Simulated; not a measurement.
Cs2InAgCl6:

```
Cs In Ag Cl
1.0
     0.00000    5.23450    5.23450
     5.23450    0.00000    5.23450
     5.23450    5.23450    0.00000
Cs In Ag Cl
2 1 1 6
Cartesian
  7.8517 7.8517 7.8517
  2.6172 2.6172 2.6172
  0.0000 0.0000 0.0000
  5.2345 5.2345 5.2345
  5.2345 5.2345 7.9586
  5.2345 5.2345 2.5104
  5.2345 7.9586 5.2345
  7.9586 5.2345 5.2345
  5.2345 2.5104 5.2345
  2.5104 5.2345 5.2345
```

Base run:

| Property | Result |
| --- | --- |
| Program | unnamed code |
| Functional | PBEsol |
| Potentials or basis | built-in PAW |
| Cutoff | 420 eV |
| Density cutoff | 1680 eV |
| k mesh | 4 × 4 × 4 |
| Occupations | fermi-dirac, width 0.05 eV |
| Spin | no spin polarisation |
| Hubbard terms | Ag d U = 8 eV |

Its results: band gap on the k mesh 1.85 eV, direct; pressure 0.0 GPa; largest force 0.138 eV/Å.

Question: The run is repeated on the same cell with these changes: hubbard terms from Ag d U = 8 eV to Ag d U = 3 eV. What comes out?

Answer: Band gap on the k mesh 1.47 eV, direct; pressure -0.2 GPa; largest force 0.235 eV/Å.

Caveats: spin-orbit coupling is left out, which moves the levels of the heavy elements; the PAW data sets come from PBE, with cores solved anew for the run's functional, which leaves a small shift of forces and pressure.

A k mesh can miss the band edges.

Not every run made on this cell is shown here.

Run times: of two timed runs behind this (PBEsol+U single point; inputs of 10 atoms), the shorter needed 4.6 s of wall time and the longer 4.8 s, on 4 threads of Arm Neoverse V1. Launch command: `dft run input.yaml --threads 4 --pin off --max-ram 11264MiB --backend cpu --events-out ev --progress --plain --runs-dir out`. The hosts were shared, and the program was a development build.
